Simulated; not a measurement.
# Calculated ¹¹B NMR of the central transition for BH6N

Cell: a computed structure from the Materials Project (it need not be an observed phase).

```
B H N
1.0
     3.02003   -3.25742    0.00000
     3.02003    3.25742    0.00000
     0.00000    0.00000    6.05562
B H N
2 12 2
Direct
  0.15262 0.84738 0.70939
  0.84738 0.15262 0.20939
  0.18640 0.81360 0.06671
  0.81360 0.18640 0.56671
  0.51260 0.76218 0.94828
  0.23782 0.48740 0.94828
  0.48740 0.23782 0.44828
  0.76218 0.51260 0.44828
  0.26698 0.73302 0.54985
  0.73302 0.26698 0.04985
  0.20970 0.12166 0.70949
  0.87834 0.79030 0.70949
  0.79030 0.87834 0.20949
  0.12166 0.20970 0.20949
  0.28339 0.71661 0.93163
  0.71661 0.28339 0.43163
```

Sites (sets of like atoms) are named by element and the number of their first atom in this list.

Method: Kohn–Sham DFT, r2SCAN, plane waves and PAW, scalar-relativistic, 500 eV cutoff, Γ-centred 7×7×5 k-points, Fermi–Dirac smearing 0.05 eV.

¹¹B has I = 3/2 and Q = 40.59 mb (Pyykkö 2018); at 9.4 T its Larmor frequency is ν₀ = 128.4 MHz. Only the quadrupole interaction is simulated: positions count from each site's isotropic chemical shift, and J coupling is left out, as are shift anisotropy and dipolar coupling, which fast spinning averages.

Simulated pattern of one B site (fast magic-angle spinning, Gaussian broadening 0.05 kHz):

offset (kHz), height and a bar:
```
  -1.0278          0 
  -0.9854          4 #
  -0.9430          7 ##
  -0.9006          7 ##
  -0.8582          8 ##
  -0.8158          8 ##
  -0.7734          8 ##
  -0.7309          9 ###
  -0.6885         15 ####
  -0.6461         45 #############
  -0.6037         79 ########################
  -0.5613         79 ########################
  -0.5189         61 ##################
  -0.4765         55 ################
  -0.4340         52 ################
  -0.3916         52 ################
  -0.3492         53 ################
  -0.3068         57 #################
  -0.2644         65 ###################
  -0.2220         84 #########################
  -0.1795        100 ##############################
  -0.1371         74 ######################
  -0.0947         27 ########
  -0.0523          1
```

**Question.** Which |C_Q| and η does the pattern imply?

**Answer.** The pattern spans 0.889 kHz before broadening and its centre of gravity is at -0.398 kHz, which fixes P_Q; the places of the horns and steps fix η. That gives P_Q = 1.43 MHz, |C_Q| = 1.42 MHz and η = 0.15. The sign of C_Q can't be read from the pattern.

The largest force is 0.5 eV/Å, so the atoms aren't at the calculated equilibrium and relaxing them would move these values.

Time and hardware: the run behind this (16 atoms in its input) took 36 s of wall time on one thread of Intel Xeon Platinum 8375C (Ice Lake). Launch command: `dft run input.yaml --threads 1 --pin off --max-ram 2560MiB --backend cpu --events-out ev --progress --plain --runs-dir out`. The host was shared, so the time is rough. The program was a development build.
